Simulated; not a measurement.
**Charge transition levels of the Pb on the Zn site in ZnO, term by term**

Method: DFT PBE, scalar-relativistic, plane waves, PAW. (420 eV cutoff, 2×2×2 k-mesh, shifted by half a step, Gaussian smearing of 0.01 eV, collinear spin in charge +1 alone)

Host crystal, relaxed:

```yaml
crystal:
  lattice:
    - [3.27939, 0.00000, 0.00000]
    - [-1.63970, 2.84004, 0.00000]
    - [0.00000, 0.00000, 5.29323]
  atoms:
    - { symbol: Zn, position: [0.66667, 0.33333, 0.50060] }
    - { symbol: Zn, position: [0.33333, 0.66667, 0.00060] }
    - { symbol: O, position: [0.66667, 0.33333, 0.87971] }
    - { symbol: O, position: [0.33333, 0.66667, 0.37971] }
```

The Pb on the Zn site was set at (0.667, 0.333, 0.501) of the host cell, in a supercell of 36 sites (444 Å³), relaxed at fixed cell in each charge q, from a start with the atoms near it displaced at random. In charge 0 some atom moved by up to 0.5 Å, so the relaxed defect can differ in kind from the start: near the site, 3 O at 2.00 Å, 1 O at 2.01 Å became 3 O at 2.30 Å, 1 O at 2.39 Å (charge 0). The host's Kohn–Sham gap is 0.74 eV and its static dielectric constant 10.9 (mean). For each charge: the supercell's free energy over the neutral one with q electrons exchanged at the valence band top, F(q) − F(0) + qE_v; the image-charge term; and the term that aligns the potential far from the defect with the host's.

Spin-orbit coupling is left out, which matters for the bands and energies of heavy elements.

| q | F(q) − F(0) + qE_v (eV) | image charge (eV) | alignment (eV) |
| --- | --- | --- | --- |
| +2 | -2.432 | 0.988 | 0.873 |
| +1 | -1.231 | 0.247 | 0.495 |
| 0 | 0.000 | 0.000 | 0.000 |

Problem. Add the terms and find the levels between neighbouring charges, ε(q/q′) = [A(q′) − A(q)]/(q − q′), with and without the two corrections.

Solution. A(q): -0.570 eV for +2, -0.489 eV for +1, 0.000 eV for 0.
```tsv
level	corrected (eV over E_v)	uncorrected (eV)
(+2/+1)	0.08	1.20
(+1/0)	0.49	1.23
```

As a check, a point charge in a simple cubic cell of this volume has q²αe²/(2εL) = 0.246 q² eV (e² = 14.40 eV Å, α = 2.837, L = 7.63 Å); the shape of the real cell and the anisotropy of ε can change it somewhat. The term grows as q², so it pushes donor levels down and acceptor levels up. The program doubts the alignment for q = +2, +1, so levels beside it are uncertain by about that term.

Problem. Which of these charges is lowest with the Fermi level at the valence band top, at mid-gap and at the conduction band bottom?

Solution. The line A(q) + qE_F that lies lowest gives the charge: +2 at E_F = 0.00 eV, +1 at E_F = 0.37 eV, 0 at E_F = 0.74 eV. Without the alignment that the program doubts, the level (+1/0) would lie at 0.98 eV, outside the gap, so these runs don't decide whether the defect changes charge there. Charges beyond those computed could lie lower near the band edges.

Problem. The neutral defect forms at 1.85 eV with atoms taken from and returned to the elements. What are the formation energies at those three Fermi levels, and what share of sites would hold the defect at 1200 K with E_F at mid-gap, if the host still stood at that temperature?

Solution. E_f = E_f(0) + A(q) + qE_F = 1.28, 1.74, 1.85 eV. In the dilute limit the share is exp(−E_f/k_BT) = exp(−1.737/0.1034) = 5.1×10⁻⁸, leaving out degeneracy and vibrational entropy. Both elements stand at their elemental potentials, a limit that the host or competing compounds often put out of reach. The small cell and the narrow Kohn–Sham gap leave errors of tenths of an eV or more, which change the share by orders of magnitude.

Timing: 7 of the runs behind this needed 3.5 s to 3.3 min of wall time each (median 39 s), on 1 to 4 threads of Arm Neoverse V2 or Intel Xeon 6975P-C (Granite Rapids), where recorded. Of these: PBE single point, 4.3 s on 4 threads; PBE relaxation (3 runs), 1.8 to 3.3 min each on 4 threads. Launch command of the longest: `dft run input.yaml --threads 4 --pin off --max-ram 10240MiB --backend cpu --events-out ev --progress --plain --runs-dir out`. The times give a sense of scale, and aren't a controlled comparison. Some machines were shared, and the program was a development build.
